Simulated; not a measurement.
# CaBr$_{2}$: do energies and stresses tell the same story?

Theory: DFT r2SCAN, scalar-relativistic, plane waves, PAW.

Settings: cutoff 500 eV, Γ-centred mesh 4×4×6 on the computed 6-atom cell, Gaussian smearing of 0.02 eV; no spin polarisation.

Relaxed cell: Pnnm, a = 6.592 Å, b = 6.932 Å, c = 4.337 Å, α = 90.00°, β = 90.00°, γ = 90.00°, 6 atoms in the primitive cell. Whether it is the stable form of this composition wasn't checked.

Energies at zero smearing and pressures from the stress tensor, at volumes with shape and atoms relaxed:
```json
{"V (Å³/atom)": "29.065", "E − E(first) (meV/atom)": "0.00", "P (GPa)": "4.14"}
{"V (Å³/atom)": "30.056", "E − E(first) (meV/atom)": "-21.22", "P (GPa)": "2.78"}
{"V (Å³/atom)": "31.047", "E − E(first) (meV/atom)": "-34.78", "P (GPa)": "1.64"}
{"V (Å³/atom)": "32.038", "E − E(first) (meV/atom)": "-42.00", "P (GPa)": "0.70"}
{"V (Å³/atom)": "33.029", "E − E(first) (meV/atom)": "-44.15", "P (GPa)": "-0.01"}
{"V (Å³/atom)": "34.020", "E − E(first) (meV/atom)": "-42.24", "P (GPa)": "-0.60"}
{"V (Å³/atom)": "35.010", "E − E(first) (meV/atom)": "-37.32", "P (GPa)": "-1.02"}
{"V (Å³/atom)": "36.332", "E − E(first) (meV/atom)": "-25.61", "P (GPa)": "-1.80"}
```

Problem. Check P = −dE/dV between neighbouring volumes, and get the bulk modulus from the pressures alone.

Solution. With 1 eV/Å³ = 160.2 GPa:
```tsv
middle V (Å³/atom)	−ΔE/ΔV (GPa)	mean P (GPa)
29.561	3.432	3.462
30.552	2.191	2.212
31.542	1.168	1.170
32.533	0.348	0.344
33.524	-0.309	-0.303
34.515	-0.795	-0.809
35.671	-1.420	-1.408
```

The two differ by 0.03 GPa at most. The mean of two end pressures misses the average over a step by about ΔV² P″/12, up to 0.02 GPa here; with that taken off 0.03 GPa remains, from the finite cutoff, the mesh or the relaxation's tolerance. Around V = 33.029 Å³/atom, the two neighbours give B = −V ΔP/ΔV = 33.029 × 1.29 / 1.982 = 21.5 GPa, against B0 = 22.3 GPa from the Birch–Murnaghan fit of the energies.

Cost: 9 runs of about 18 core-minutes in all, on Arm Neoverse V2 (shared hosts).